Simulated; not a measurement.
## B$_{3}$Ru$_{2}$, a database entry at a rescaled volume

```
Ru B
1.0
     1.44642    2.50527    0.00000
    -1.44642    2.50527    0.00000
     0.00000    0.00000   12.75843
Ru B
4 6
Direct
  0.33330 0.33340 0.13985
  0.66660 0.66670 0.63985
  0.33330 0.33340 0.36015
  0.66670 0.66670 0.86015
  0.33330 0.33340 0.97220
  0.66660 0.66670 0.47220
  0.33330 0.33340 0.52780
  0.66670 0.66670 0.02780
  0.33330 0.33340 0.75000
  0.66660 0.66670 0.25000
```

Method: PBE, no spin polarisation; PAW, plane waves to 420 eV, 13×13×3 Γ-centred mesh, fermi-dirac occupations (width 0.1 eV), atoms fixed.

Task: Which element gives electrons and which takes them?

Result: Bader charges in e: B -0.06, Ru +0.09. In the mean Ru gives up most and B takes most.

Task: Is it stable against the elements?

Result: -0.33 eV an atom against the elements' usual phases (free molecules for gases, crystals otherwise, with no correction for O₂ or N₂), so it is bound against them; other compounds may still compete. Relaxing would lower it.

Task: What does the stress say?

Result: The pressure is 7.0 GPa (compression positive), so with the atoms held at these fractions the cell would first expand. The principal stresses 6.1, 6.1, 9.0 GPa differ, so its shape would change too.

Task: Where is the largest force?

Result: The largest is on B5 (and as large on other atoms): 0.70 eV/Å, components (0.00, 0.00, -0.70). It makes 113° with the line to a nearest neighbour, B8 at 1.81 Å.

Task: Is there a gap?

Result: It is a metal, with about 2.3 states/eV a cell as the mean within 0.25 eV of the Fermi level, mostly Ru d (83 %) and B p (14 %).

Origin: a database entry at a rescaled volume.

Run time: the run behind this (10 atoms in its input) took 1.8 min (wall time) on one thread (processor not recorded). The program was a development build.
